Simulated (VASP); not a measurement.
LaO: equation of state with PBE

The system is LaO.

```xyz
2
Lattice="0.0000 2.5711 2.5711 2.5711 0.0000 2.5711 2.5711 2.5711 0.0000" Properties=species:S:1:pos:R:3 pbc="T T T"
La    0.0000    0.0000    0.0000
O     2.5711    2.5711    2.5711
```

The cell comes from a database or a generator and needn't be the stable form of this composition.

```yaml
Program: VASP 6.6.1
Task: equation of state
Functional: PBE
Potentials_or_basis: VASP PAW PBE potentials, release 64 (La, O)
Cutoff: 520 eV
k_mesh: 9 × 9 × 9
Occupations: fermi-dirac, width 0.05 eV
Spin: no spin polarisation
Further_INCAR_settings: ALGO = Normal; EDIFF = 1e-07; NBANDS = 16
```

```json
{
 "Equilibrium volume": "17.18 Å³/atom",
 "Bulk modulus": "125 GPa",
 "Pressure derivative of the bulk modulus": "4.5"
}
```

Energy against volume, from the lowest point:
```
volume (Å³/atom)  energy (meV/atom)
          15.976              36.84
          16.316              17.93
          16.656               5.94
          16.996               0.18
          17.335               0.00
          17.675               4.81
          18.015              14.11
```

All runs of the series together: 5 min on 1 thread of Intel(R) Xeon(R) Platinum 8375C CPU @ 2.90GHz (Ice Lake), on a shared host.

The run has no spin-orbit coupling, so splittings on La are missing.
